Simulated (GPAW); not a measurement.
Runs of GPAW 26.7.0 on ZnS (Wurtzite-2H). The structure is hexagonal, space group P6_3mc (No. 186). The conventional cell has a = 3.811 Å, b = 3.811 Å, c = 6.234 Å, α = 90.00°, β = 90.00°, γ = 120.00°. Around Zn (site symmetry 3m) lie 4 S at 2.31 to 2.40 Å. Around S (site symmetry 3m) lie 4 Zn at 2.31 to 2.40 Å. 

```csv
task,level,potentials or basis,cell,k mesh,cutoff (eV),smearing,optimizer,fmax,max steps,eigensolver,band path,gap on the mesh (eV),pressure (GPa),relaxed volume (Å³/atom),largest force (eV/Å)
single point,TB-mBJ,"GPAW PAW data sets for LDA (gpaw-data 1.2.1), pw",as given,6 × 6 × 3,600,fermi-dirac 0.05 eV,-,-,-,-,-,3.81,-,-,-
relaxation of cell and atoms,WC,"PAW data sets generated in the run's folder for this functional, pw",relaxed,6 × 6 × 3,600,fermi-dirac 0.05 eV,BFGS,0.05 eV/Å,40,-,-,2.14,0.1,19.18,-
relaxation of cell and atoms,revTPSS,"GPAW PAW data sets (gpaw-data 1.2.1), pw",relaxed,6 × 6 × 3,600,fermi-dirac 0.05 eV,BFGS,0.02 eV/Å,60,davidson,-,2.24,-0.1,19.92,0.02
relaxation of cell and atoms,PBEsol+D3(BJ),"PAW data sets generated in the run's folder for this functional, pw",relaxed,6 × 6 × 3,600,fermi-dirac 0.05 eV,BFGS,0.02 eV/Å,100,-,-,2.27,0.0,18.70,0.01
band structure,AM05,"PAW data sets generated in the run's folder for this functional, pw",as given,6 × 6 × 3,600,fermi-dirac 0.05 eV,-,-,-,-,"GMKGALHA,LM,KH",2.23,(b),-,0.31
relaxation of cell and atoms,revPBE+D3,"the program's PAW data sets (release 1.2.1) made for this functional, pw",relaxed,6 × 6 × 3,600,fermi-dirac 0.05 eV,LBFGS,0.02 eV/Å,100,-,-,2.40,0.0,19.29,0.01
band structure,PBE,"GPAW PAW data sets (gpaw-data 1.2.1), newer versions, pw",as given,6 × 6 × 3,600,fermi-dirac 0.05 eV,-,-,-,-,"GMKGALHA,LM,KH",2.25,2.4,-,0.33
band structure,TPSS,"GPAW PAW data sets (gpaw-data 1.2.1), pw",as given,6 × 6 × 3,600,fermi-dirac 0.05 eV,-,-,-,davidson,"GMKGALHA,LM,KH",2.40,2.4,-,0.33
relaxation of cell and atoms,r4SCAN,"GPAW PAW data sets (gpaw-data 1.2.1), pw",relaxed,6 × 6 × 3,600,fermi-dirac 0.05 eV,BFGS,0.02 eV/Å,60,-,-,(c),0.0,19.34,0.01
dielectric tensor,LDA,"the program's PAW data sets (release 1.2.1) made for this functional, pw",as given,7 × 7 × 4,450,fermi-dirac 0.001 eV,-,-,-,-,-,1.99,-,-,-
relaxation of cell and atoms,SCAN+D3(BJ),"GPAW PAW data sets (gpaw-data 1.2.1), pw",relaxed,6 × 6 × 3,600,fermi-dirac 0.05 eV,LBFGS,0.02 eV/Å,100,-,-,2.81,0.0,19.18,0.02
Wannier functions,r2SCAN,"GPAW PAW data sets (gpaw-data 1.2.1), pw",as given,8 × 8 × 5,600,fermi-dirac 0.05 eV,-,-,-,-,-,(a),-0.4,-,0.31
```

Alike in all rows: no spin polarisation.

Estimate the missing entries.

(a) 2.82; (b) -0.6; (c) 2.78.

Caveats: an odd mesh through Γ misses points on the zone boundary, where band edges often lie (some runs); the PAW data sets were made with another functional, which shifts forces and pressure a little (some runs); the real-space grid changes only in steps as the cell moves (some runs); a model potential gives levels but no total energy (some runs); the long-wavelength limit can be off by several per cent where d states take part (some runs).

Not every run made on this cell is shown here.

Cost: 12 timed runs behind this (inputs of 4 atoms) took 2.3 to 33 min of wall time each (median 4.6 min), on one thread of various Arm Neoverse and Intel Xeon processors. Of these: TB-mBJ single point, 2.3 min; revPBE+D3 cell relaxation, 2.8 min; WC cell relaxation, 3.2 min; PBEsol+D3(BJ) cell relaxation, 3.5 min; SCAN+D3(BJ) cell relaxation, 22 min; r4SCAN cell relaxation, 33 min. The times give a sense of scale, and aren't a controlled comparison. The hosts were shared with other jobs.
